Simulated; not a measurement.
**Polymorphs of BeMo3**

Theory: DFT PBE, scalar-relativistic, plane waves, PAW. All cells share a 420 eV cutoff and Γ-centred k meshes spaced at most 0.3 Å⁻¹ (0.19 for metals, 2π included).

These are static lattice energies at zero pressure. Only the structures computed here compete, so a lower one can exist. For metals, differences of a few meV/atom aren't resolved. No run is spin-polarised.

```csv
#,started from,space group,atoms,V (Å³/atom),ΔE (meV/atom),gap on mesh (eV),rattle test
1,database cell,Pm-3n (No. 223),8,14.2,0,0.00,-
2,sites of a reported Cu3Pd cell,P4/mmm (No. 123),4,14.2,159,0.00,-
3,Cu3Au (L1_2) type,Pm-3m (No. 221),4,14.2,165,0.00,-
4,a rattled cell,Pmma (No. 51),8,14.5,167,0.00,-
5,Ni3Sn (D0_19) type,P6_3/mmc (No. 194),8,14.3,184,0.00,-
6,Li3N type,P6/mmm (No. 191),4,16.7,1170,0.00,falls lower
```

The lowest structure: Space group Pm-3n (No. 223), cubic, a = 4.840 Å. Be has 12 Mo at 2.71 Å; around Mo lie 2 Mo at 2.42 Å, 4 Be at 2.71 Å and 8 Mo at 2.96 Å. Its energy against the elements is 0.00 eV/atom. The zero of energy is the lowest elemental structures computed at the same level; no fitted shifts are applied.

```xyz
8
Lattice="4.8395 0.0000 0.0000 0.0000 4.8395 0.0000 0.0000 0.0000 4.8395" Properties=species:S:1:pos:R:3 pbc="T T T"
Be    0.0000    0.0000    0.0000
Be    2.4198    2.4198    2.4198
Mo    1.2099    0.0000    2.4198
Mo    3.6296    0.0000    2.4198
Mo    0.0000    2.4198    1.2099
Mo    0.0000    2.4198    3.6296
Mo    2.4198    3.6296    0.0000
Mo    2.4198    1.2099    0.0000
```

The second: Space group P4/mmm (No. 123), tetragonal, a = 4.082 Å, c = 3.416 Å. Be has 8 Mo at 2.66 Å, 4 Mo at 2.89 Å and 2 Be at 3.42 Å; Mo on Wyckoff site e (2 atoms of the primitive cell) has 4 Be at 2.66 Å, 4 Mo at 2.66 Å, 4 Mo at 2.89 Å and 2 Mo at 3.42 Å; Mo on Wyckoff site c (1 atom of the primitive cell) is coordinated by 8 Mo at 2.66 Å, 4 Be at 2.89 Å and 2 Mo at 3.42 Å.

Time and hardware: 10 of the runs behind this took 2.9 s to 2 min of wall time each (median 22 s), on 1 to 4 threads of Intel Xeon 6975P-C (Granite Rapids), where recorded. Launch command of the longest: `dft run input.yaml --threads 1 --pin off --max-ram 2560MiB --backend cpu --events-out ev --progress --plain --runs-dir out`. Some hosts were shared, so the times are rough. The program was a development build.
